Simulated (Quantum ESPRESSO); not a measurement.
# BaFeO3 (Pm-3m) in Quantum ESPRESSO: equation of state

How stiff is BaFeO3 in PBEsol, and what volume does it want? The cell is scaled to several volumes.

Everything below comes from runs of Quantum ESPRESSO 7.5. Logs are shortened: lines on timing, memory, paths and dates and some standing lists are left out, and cuts for length are marked.

**1. The structure**

Symmetry: Pm-3m, No. 221, cubic system. Conventional cell: a = 4.020 Å, b = 4.020 Å, c = 4.020 Å, α = 90.00°, β = 90.00°, γ = 90.00°. Ba (site symmetry m-3m) is surrounded by 12 O at 2.84 Å. Fe (site symmetry m-3m) is surrounded by 6 O at 2.01 Å. O (site symmetry 4/mmm) has 2 Fe at 2.01 Å as nearest neighbours.

**2. Single point, PBEsol, collinear spin, ferromagnetic start, 12.21 Å³/atom**

Input file pw.in:

```
&CONTROL
  calculation = 'scf'
  prefix = 'pwscf'
  outdir = './tmp'
  pseudo_dir = './pseudo'
  tstress = .true.
  disk_io = 'nowf'
/
&SYSTEM
  ibrav = 0
  nat = 5
  ntyp = 3
  ecutwfc = 56
  ecutrho = 448
  nbnd = 34
  occupations = 'smearing'
  smearing = 'fd'
  degauss = 0.00367493
  nspin = 2
  starting_magnetization(1) = 0
  starting_magnetization(2) = 0.1875
  starting_magnetization(3) = 0
/
&ELECTRONS
  conv_thr = 1d-09
  electron_maxstep = 120
  mixing_beta = 0.3
/
ATOMIC_SPECIES
Ba   137.3270 ba_pbesol_v1.uspp.F.UPF
Fe    55.8450 fe_pbesol_v1.5.uspp.F.UPF
O     15.9990 o_pbesol_v1.2.uspp.F.UPF
CELL_PARAMETERS angstrom
   3.9379361570    0.0000000000    0.0000000000
   0.0000000000    3.9379361570    0.0000000000
   0.0000000000    0.0000000000    3.9379361570
ATOMIC_POSITIONS crystal
Ba     0.0000000000    0.0000000000    0.0000000000
Fe     0.5000000000    0.5000000000    0.5000000000
O      0.5000000000    0.0000000000    0.5000000000
O      0.0000000000    0.5000000000    0.5000000000
O      0.5000000000    0.5000000000    0.0000000000
K_POINTS automatic
7 7 7 0 0 0
```

Potentials or basis: GBRV 1.5 PBEsol.

Run with:

```bash
> OMP_NUM_THREADS=1 mpirun -n 2 pw.x -nk 2 -in pw.in > pw.out
```

pw.out:

```text
This program is part of the open-source Quantum ESPRESSO suite
     for quantum simulation of materials; please cite
[... 13 lines left out ...]
     --------------------
     sticks:   dense  smooth     PW     G-vecs:    dense   smooth      PW
     Sum        1977     989    293                65867    23439    3743

     Using Slab Decomposition

     bravais-lattice index     =            0
     lattice parameter (alat)  =       7.4416  a.u.
     unit-cell volume          =     412.1000 (a.u.)^3
     number of atoms/cell      =            5
     number of atomic types    =            3
     number of electrons       =        44.00
     number of Kohn-Sham states=           34
     kinetic-energy cutoff     =      56.0000  Ry
     charge density cutoff     =     448.0000  Ry
     scf convergence threshold =      1.0E-09
     mixing beta               =       0.3000
     number of iterations used =            8  plain     mixing
     Exchange-correlation= SLA  PW   PSX  PSC
                           (   1   4  10   8   0   0   0)

     celldm(1)=   7.441621  celldm(2)=   0.000000  celldm(3)=   0.000000
     celldm(4)=   0.000000  celldm(5)=   0.000000  celldm(6)=   0.000000

     crystal axes: (cart. coord. in units of alat)
               a(1) = (   1.000000   0.000000   0.000000 )
               a(2) = (   0.000000   1.000000   0.000000 )
               a(3) = (   0.000000   0.000000   1.000000 )

     reciprocal axes: (cart. coord. in units 2 pi/alat)
               b(1) = (  1.000000  0.000000  0.000000 )
               b(2) = (  0.000000  1.000000  0.000000 )
               b(3) = (  0.000000  0.000000  1.000000 )

     PseudoPot. # 1 for Ba read from file:
     ba_pbesol_v1.uspp.F.UPF
     Pseudo is Ultrasoft + core correction, Zval = 10.0
     Generated by new atomic code, or converted to UPF format
     Using radial grid of  907 points,  7 beta functions with:
                l(1) =   0
                l(2) =   0
                l(3) =   1
                l(4) =   1
                l(5) =   2
                l(6) =   2
                l(7) =   3
     Q(r) pseudized with  6 coefficients,  rinner =    1.700   1.700   1.700
                                                       1.700   1.700   1.700
                                                       1.700

     PseudoPot. # 2 for Fe read from file:
     fe_pbesol_v1.5.uspp.F.UPF
     Pseudo is Ultrasoft + core correction, Zval = 16.0
     Generated by new atomic code, or converted to UPF format
     Using radial grid of  861 points,  6 beta functions with:
                l(1) =   0
                l(2) =   0
                l(3) =   1
                l(4) =   1
                l(5) =   2
                l(6) =   2
     Q(r) pseudized with  8 coefficients,  rinner =    1.000   1.000   1.000
                                                       1.000   1.000

     PseudoPot. # 3 for O  read from file:
     o_pbesol_v1.2.uspp.F.UPF
     Pseudo is Ultrasoft + core correction, Zval =  6.0
     Generated by new atomic code, or converted to UPF format
     Using radial grid of  737 points,  5 beta functions with:
                l(1) =   0
                l(2) =   0
                l(3) =   1
                l(4) =   1
                l(5) =   2
     Q(r) pseudized with  8 coefficients,  rinner =    0.900   0.900   0.900
                                                       0.900   0.900

     atomic species   valence    mass     pseudopotential
     Ba               10.00   137.32700     Ba( 1.00)
     Fe               16.00    55.84500     Fe( 1.00)
     O                 6.00    15.99900     O ( 1.00)

     Starting magnetic structure
     atomic species   magnetization
     Ba              0.000
     Fe              0.188
     O               0.000

     48 Sym. Ops., with inversion, found

   Cartesian axes

     site n.     atom                  positions (alat units)
         1        Ba     tau(   1) = (   0.0000000   0.0000000   0.0000000  )
         2        Fe     tau(   2) = (   0.5000000   0.5000000   0.5000000  )
         3        O      tau(   3) = (   0.5000000   0.0000000   0.5000000  )
         4        O      tau(   4) = (   0.0000000   0.5000000   0.5000000  )
         5        O      tau(   5) = (   0.5000000   0.5000000   0.0000000  )

     number of k points=    20  Fermi-Dirac smearing, width (Ry)=  0.0037
                       cart. coord. in units 2pi/alat
        k(    1) = (   0.0000000   0.0000000   0.0000000), wk =   0.0029155
        k(    2) = (   0.0000000   0.0000000   0.1428571), wk =   0.0174927
        k(    3) = (   0.0000000   0.0000000   0.2857143), wk =   0.0174927
        k(    4) = (   0.0000000   0.0000000   0.4285714), wk =   0.0174927
        k(    5) = (   0.0000000   0.1428571   0.1428571), wk =   0.0349854
        k(    6) = (   0.0000000   0.1428571   0.2857143), wk =   0.0699708
[... 12 lines left out ...]
        k(   19) = (   0.2857143   0.4285714   0.4285714), wk =   0.0699708
        k(   20) = (   0.4285714   0.4285714   0.4285714), wk =   0.0233236

     Dense  grid:    65867 G-vectors     FFT dimensions: (  54,  54,  54)

     Smooth grid:    23439 G-vectors     FFT dimensions: (  36,  36,  36)

     Check: negative core charge=   -0.000013
     Generating pointlists ...
     new r_m :   0.2917 (alat units)  2.1706 (a.u.) for type    1
     new r_m :   0.2063 (alat units)  1.5348 (a.u.) for type    2
     new r_m :   0.2063 (alat units)  1.5348 (a.u.) for type    3

     Initial potential from superposition of free atoms

     starting charge      42.9862, renormalised to      44.0000

     negative rho (up, down):  4.903E-02 4.905E-02
     Starting wfcs are   38 randomized atomic wfcs

     Self-consistent Calculation

     iteration #  1     ecut=    56.00 Ry     beta= 0.30
     Davidson diagonalization with overlap
     ethr =  1.00E-02,  avg # of iterations =  5.0

     negative rho (up, down):  4.727E-02 4.730E-02

     total energy              =    -417.00978332 Ry
     estimated scf accuracy    <       1.11175248 Ry

     total magnetization       =     3.81 Bohr mag/cell
     absolute magnetization    =     3.85 Bohr mag/cell

     iteration #  2     ecut=    56.00 Ry     beta= 0.30
     Davidson diagonalization with overlap
     ethr =  2.53E-03,  avg # of iterations =  2.0

     negative rho (up, down):  4.689E-02 4.689E-02
[... 121 lines left out ...]
     total energy              =    -417.35168087 Ry
     estimated scf accuracy    <          2.4E-09 Ry

     total magnetization       =     3.83 Bohr mag/cell
     absolute magnetization    =     3.88 Bohr mag/cell

     iteration # 13     ecut=    56.00 Ry     beta= 0.30
     Davidson diagonalization with overlap
     ethr =  5.54E-12,  avg # of iterations =  2.0

     negative rho (up, down):  4.359E-02 4.346E-02

     Magnetic moment per site  (integrated on atomic sphere of radius R)
     atom   1 (R=0.292)  charge=  6.7635  magn=  0.0160
     atom   2 (R=0.206)  charge= 12.9726  magn=  2.9405
     atom   3 (R=0.206)  charge=  5.3403  magn=  0.1840
     atom   4 (R=0.206)  charge=  5.3403  magn=  0.1840
     atom   5 (R=0.206)  charge=  5.3403  magn=  0.1840

     End of self-consistent calculation

 ------ SPIN UP ------------

          k = 0.0000 0.0000 0.0000 (  2945 PWs)   bands (ev):

   -79.0262 -45.1265 -45.1265 -45.1265 -13.8805  -6.8919  -5.8528  -5.8528
     0.8807   0.8807   0.8807   7.1514   7.1514   7.1514   7.3545   7.3545
     7.3545   8.5470   8.5470   9.1287   9.1287   9.1287  10.1652  10.1652
    10.1652  15.7495  15.7495  17.6531  18.9568  18.9568  18.9568  21.5677
    22.5795  22.5795

          k = 0.0000 0.0000 0.1429 (  2910 PWs)   bands (ev):

   -79.0262 -45.1266 -45.1264 -45.1264 -13.8510  -6.9082  -5.8970  -5.8448
     0.9269   0.9269   0.9864   6.4469   7.0743   7.0743   7.2313   7.2313
     7.3586   8.5469   8.8253   8.9571   9.2127   9.2127  10.1299  10.1299
    10.2529  16.1181  16.1569  18.1355  19.0009  19.2645  19.2645  21.6832
    22.5736  22.7048

          k = 0.0000 0.0000 0.2857 (  2898 PWs)   bands (ev):
[... 129 lines left out ...]
   -79.0263 -45.1272 -45.1272 -45.1268 -13.5596  -6.2980  -6.0857  -6.0176
     0.3507   0.3894   0.6629   4.5885   4.9613   5.4667   6.2059   6.5485
     6.5798   9.7102   9.7915   9.8995  10.0403  10.1271  10.2210  12.1514
    13.0767  18.1245  18.4741  18.5158  19.8246  20.8064  21.4257  21.8063
    22.0666  22.4813

          k = 0.4286 0.4286 0.4286 (  2947 PWs)   bands (ev):

   -79.0264 -45.1271 -45.1271 -45.1271 -13.5292  -6.1305  -6.0217  -6.0217
     0.1311   0.1311   0.2617   4.4123   4.9632   4.9632   6.4814   6.5966
     6.5966  10.0855  10.0855  10.1844  10.2082  10.3083  10.3083  13.0686
    13.0686  17.7187  17.7524  17.7524  20.8435  20.8435  21.6200  21.9656
    22.0971  22.0974

 ------ SPIN DOWN ----------

          k = 0.0000 0.0000 0.0000 (  2945 PWs)   bands (ev):

   -75.0887 -41.3065 -41.3065 -41.3065 -13.8557  -6.5691  -5.4754  -5.4754
     0.9218   0.9218   0.9218   7.3857   7.3857   7.3857   9.5455   9.5455
     9.5455  10.5148  10.5148  10.5148  10.6381  10.6381  10.6381  11.7270
    11.7270  15.8225  15.8225  18.0684  19.1523  19.1523  19.1523  22.3398
    22.6160  22.6160

          k = 0.0000 0.0000 0.1429 (  2910 PWs)   bands (ev):

   -75.0887 -41.3068 -41.3064 -41.3064 -13.8272  -6.5861  -5.5274  -5.4670
     0.9680   0.9680   1.0334   7.0446   7.3319   7.3319   9.2169   9.2169
     9.3566   9.9705  10.2394  10.2394  10.6485  11.1718  11.1718  11.7285
    12.2901  16.2117  16.2292  18.5620  19.1686  19.4475  19.4475  22.1330
    22.1528  22.6124

          k = 0.0000 0.0000 0.2857 (  2898 PWs)   bands (ev):
[... 129 lines left out ...]
   -75.0888 -41.3078 -41.3078 -41.3072 -13.5446  -5.9635  -5.7500  -5.6726
     0.4215   0.4608   0.7247   5.0152   6.3772   6.6564   7.5516   8.1183
     8.1581  10.1665  10.2434  10.5937  12.3630  12.3824  12.4230  14.2425
    15.1042  18.2401  18.6190  18.6625  19.9251  20.8676  21.4762  21.8518
    22.0926  22.5015

          k = 0.4286 0.4286 0.4286 (  2947 PWs)   bands (ev):

   -75.0888 -41.3077 -41.3077 -41.3077 -13.5146  -5.7944  -5.6811  -5.6811
     0.2069   0.2069   0.3356   4.7263   6.3812   6.3812   8.0119   8.1980
     8.1980  10.5490  10.5490  10.6413  12.5410  12.5586  12.5586  15.0940
    15.0940  17.8410  17.8757  17.8757  20.8981  20.8981  21.6634  22.0041
    22.1195  22.1195

     the Fermi energy is    11.0224 ev

!    total energy              =    -417.35168088 Ry
     estimated scf accuracy    <          6.3E-10 Ry
     smearing contrib. (-TS)   =      -0.00040035 Ry
     internal energy E=F+TS    =    -417.35128053 Ry

     The total energy is F=E-TS. E is the sum of the following terms:
     one-electron contribution =    -202.13541533 Ry
     hartree contribution      =     126.85084720 Ry
     xc contribution           =     -78.15714287 Ry
     ewald contribution        =    -263.90956954 Ry

     total magnetization       =     3.83 Bohr mag/cell
     absolute magnetization    =     3.88 Bohr mag/cell

     convergence has been achieved in  13 iterations

     Computing stress (Cartesian axis) and pressure

     negative rho (up, down):  4.359E-02 4.346E-02
          total   stress  (Ry/bohr**3)                   (kbar)     P=      -34.51
  -0.00023458   0.00000000   0.00000000          -34.51        0.00        0.00
   0.00000000  -0.00023458   0.00000000            0.00      -34.51        0.00
   0.00000000   0.00000000  -0.00023458            0.00        0.00      -34.51

=------------------------------------------------------------------------------=
   JOB DONE.
=------------------------------------------------------------------------------=
```

It took 60 s on 2 MPI ranks of Arm Neoverse V1, shared host; peak memory 0.64 GiB.

What came out:

* Free energy: -5678.3589 eV
* Pressure: -3.5 GPa
* Band gap on the k mesh: none (metal or under the smearing width)
* Net moment: 3.83 μB per cell
* Absolute moment: 3.88 μB per cell
* Site moments: Ba +0.02; Fe +2.94; O +0.18 μB
* Valence electrons inside the program's atomic spheres: Ba 6.76; Fe 12.97; O 5.34

Caveat: a cell with one magnetic atom can't hold antiferromagnetic order, which such compounds often take; semilocal functionals often make such compounds metallic where correlation or magnetic order opens a gap, which also shifts bond lengths.

**3. Single point, PBEsol, collinear spin, ferromagnetic start, 12.47 Å³/atom**

pw.in, as its differences from that of step 2:

```diff
@@ -33,5 +33,5 @@
 CELL_PARAMETERS angstrom
-   3.9379361570    0.0000000000    0.0000000000
-   0.0000000000    3.9379361570    0.0000000000
-   0.0000000000    0.0000000000    3.9379361570
+   3.9656690155    0.0000000000    0.0000000000
+   0.0000000000    3.9656690155    0.0000000000
+   0.0000000000    0.0000000000    3.9656690155
 ATOMIC_POSITIONS crystal
```

Potentials or basis: GBRV 1.5 PBEsol.

Run with:

```bash
> OMP_NUM_THREADS=1 mpirun -n 2 pw.x -nk 2 -in pw.in > pw.out
```

Run time: 64 s. Hardware: 2 MPI ranks of Arm Neoverse V1, shared host; peak memory 0.66 GiB.

Results (log left out):

* Free energy: -5678.3199 eV
* Pressure: -6.4 GPa
* Band gap on the k mesh: none (metal or under the smearing width)
* Net moment: 3.85 μB per cell
* Absolute moment: 3.91 μB per cell
* Site moments: Ba +0.01; Fe +2.97; O +0.18 μB
* Valence electrons inside the program's atomic spheres: Ba 6.80; Fe 13.00; O 5.36

Caveat: a cell with one magnetic atom can't hold antiferromagnetic order, which such compounds often take; semilocal functionals often make such compounds metallic where correlation or magnetic order opens a gap, which also shifts bond lengths.

**4. Single point, PBEsol, collinear spin, ferromagnetic start, 12.73 Å³/atom**

pw.in, as its differences from that of step 3:

```diff
@@ -33,5 +33,5 @@
 CELL_PARAMETERS angstrom
-   3.9656690155    0.0000000000    0.0000000000
-   0.0000000000    3.9656690155    0.0000000000
-   0.0000000000    0.0000000000    3.9656690155
+   3.9930193213    0.0000000000    0.0000000000
+   0.0000000000    3.9930193213    0.0000000000
+   0.0000000000    0.0000000000    3.9930193213
 ATOMIC_POSITIONS crystal
```

Run with:

```bash
> OMP_NUM_THREADS=1 mpirun -n 2 pw.x -nk 2 -in pw.in > pw.out
```

Run time: 66 s. Hardware: 2 MPI ranks of Arm Neoverse V1, shared host; peak memory 0.66 GiB.

Results (log left out):

```
Free energy                                           : -5678.2586 eV
Pressure                                              : -9.0 GPa
Band gap on the k mesh                                : none (metal or under the smearing width)
Net moment                                            : 3.86 μB per cell
Absolute moment                                       : 3.93 μB per cell
Site moments                                          : Ba +0.01; Fe +3.00; O +0.18 μB
Valence electrons inside the program's atomic spheres : Ba 6.84; Fe 13.03; O 5.38
```

Caveat: a cell with one magnetic atom can't hold antiferromagnetic order, which such compounds often take; semilocal functionals often make such compounds metallic where correlation or magnetic order opens a gap, which also shifts bond lengths.

**5. Single point, PBEsol, collinear spin, ferromagnetic start, 12.99 Å³/atom**

pw.in, as its differences from that of step 4:

```diff
@@ -33,5 +33,5 @@
 CELL_PARAMETERS angstrom
-   3.9930193213    0.0000000000    0.0000000000
-   0.0000000000    3.9930193213    0.0000000000
-   0.0000000000    0.0000000000    3.9930193213
+   4.0200000000    0.0000000000    0.0000000000
+   0.0000000000    4.0200000000    0.0000000000
+   0.0000000000    0.0000000000    4.0200000000
 ATOMIC_POSITIONS crystal
```

Run with:

```bash
> OMP_NUM_THREADS=1 mpirun -n 2 pw.x -nk 2 -in pw.in > pw.out
```

Run time: 70 s. Hardware: 2 MPI ranks of Arm Neoverse V1, shared host; peak memory 0.68 GiB.

The run converged. Its results:

```yaml
Free_energy: -5678.1773 eV
Pressure: -11.3 GPa
Band_gap_on_the_k_mesh: none (metal or under the smearing width)
Net_moment: 3.87 μB per cell
Absolute_moment: 3.94 μB per cell
Site_moments: Ba +0.01; Fe +3.03; O +0.18 μB
Valence_electrons_inside_the_program's_atomic_spheres: Ba 6.88; Fe 13.05; O 5.40
```

Caveat: a cell with one magnetic atom can't hold antiferromagnetic order, which such compounds often take; semilocal functionals often make such compounds metallic where correlation or magnetic order opens a gap, which also shifts bond lengths.

**6. Single point, PBEsol, collinear spin, ferromagnetic start, 13.25 Å³/atom**

pw.in, as its differences from that of step 5:

```diff
@@ -33,5 +33,5 @@
 CELL_PARAMETERS angstrom
-   4.0200000000    0.0000000000    0.0000000000
-   0.0000000000    4.0200000000    0.0000000000
-   0.0000000000    0.0000000000    4.0200000000
+   4.0466232924    0.0000000000    0.0000000000
+   0.0000000000    4.0466232924    0.0000000000
+   0.0000000000    0.0000000000    4.0466232924
 ATOMIC_POSITIONS crystal
```

Potentials or basis: GBRV 1.5 PBEsol.

Run with:

```bash
> OMP_NUM_THREADS=1 mpirun -n 2 pw.x -nk 2 -in pw.in > pw.out
```

Run time: 70 s. Hardware: 2 MPI ranks of Arm Neoverse V1, shared host; peak memory 0.68 GiB.

It converged, with:

- Free energy: -5678.0783 eV
- Pressure: -13.3 GPa
- Band gap on the k mesh: none (metal or under the smearing width)
- Net moment: 3.88 μB per cell
- Absolute moment: 3.96 μB per cell
- Site moments: Ba +0.01; Fe +3.06; O +0.17 μB
- Valence electrons inside the program's atomic spheres: Ba 6.92; Fe 13.08; O 5.42

Caveat: a cell with one magnetic atom can't hold antiferromagnetic order, which such compounds often take; semilocal functionals often make such compounds metallic where correlation or magnetic order opens a gap, which also shifts bond lengths.

**7. Single point, PBEsol, collinear spin, ferromagnetic start, 13.51 Å³/atom**

pw.in, as its differences from that of step 6:

```diff
@@ -33,5 +33,5 @@
 CELL_PARAMETERS angstrom
-   4.0466232924    0.0000000000    0.0000000000
-   0.0000000000    4.0466232924    0.0000000000
-   0.0000000000    0.0000000000    4.0466232924
+   4.0729008034    0.0000000000    0.0000000000
+   0.0000000000    4.0729008034    0.0000000000
+   0.0000000000    0.0000000000    4.0729008034
 ATOMIC_POSITIONS crystal
```

Run with:

```bash
> OMP_NUM_THREADS=1 mpirun -n 2 pw.x -nk 2 -in pw.in > pw.out
```

Run time: 71 s. Hardware: 2 MPI ranks of Arm Neoverse V1, shared host; peak memory 0.7 GiB.

Results (log left out):

- Free energy: -5677.9639 eV
- Pressure: -15.1 GPa
- Band gap on the k mesh: none (metal or under the smearing width)
- Net moment: 3.90 μB per cell
- Absolute moment: 3.98 μB per cell
- Site moments: Ba +0.01; Fe +3.08; O +0.17 μB
- Valence electrons inside the program's atomic spheres: Ba 6.95; Fe 13.10; O 5.43

Caveat: a cell with one magnetic atom can't hold antiferromagnetic order, which such compounds often take; semilocal functionals often make such compounds metallic where correlation or magnetic order opens a gap, which also shifts bond lengths.

[end of part 1 of 2]
